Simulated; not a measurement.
**YScO2: what symmetry allows forces and stress to be**

```
CELL_PARAMETERS angstrom
1.79835 1.03828 5.78126
-1.79835 1.03828 5.78126
0.00000 -2.07655 5.78126
ATOMIC_POSITIONS crystal
Y 0.50000 0.50000 0.50000
Sc 0.00000 0.00000 0.00000
O 0.11767 0.11767 0.11767
O 0.88233 0.88233 0.88233
```

All numbers below come from DFT PBE, scalar-relativistic, plane waves, PAW.

Settings: cutoff 420 eV, Γ-centred mesh 15×15×15 on the computed 4-atom cell, Gaussian smearing of 0.10 eV; no spin polarisation.

This distorted cell has space group R-3m, with 12 operations.

**Question.** Without a calculation: in which directions can each atom feel a force?

**Answer.** A force must be left unchanged by every operation that keeps its atom in place, so it lies in the space that those operations leave fixed. Atoms that the group maps onto each other feel forces of one size.
| atom | site symmetry | operations at the site | equivalent to atom | allowed force (Cartesian) |
| --- | --- | --- | --- | --- |
| Y1 | -3m | 12 | 1 | none |
| Sc2 | -3m | 12 | 2 | none |
| O3 | 3m | 6 | 3 | along (0.00, 0.00, 1.00) |
| O4 | 3m | 6 | 3 | along (0.00, 0.00, 1.00) |

That leaves 1 independent force component of 12. A relaxation in this cell that keeps the symmetry moves the atoms in these directions alone.

**Question.** And the stress tensor?

**Answer.** It must be invariant under the point group, which leaves 2 independent components: yz, xz, xy vanish; xx = yy.

**Question.** Do the computed values obey this?

**Answer.** Yes. Forces (eV/Å):
```
Y1   0.000  0.000  0.000
Sc2  0.000  0.000  0.000
O3   0.000  0.000 -2.164
O4   0.000  0.000  2.164
```

Stress (GPa, compression positive, xx yy zz yz xz xy): 7.46 7.46 5.59 0.00 0.00 0.00. The program imposes the same operations on density, forces and stress, so this confirms the analysis and is no independent test of the calculation.

The PBE single point behind this (4 atoms in its input) took 11 s on one thread (processor not recorded). The program was a development build.
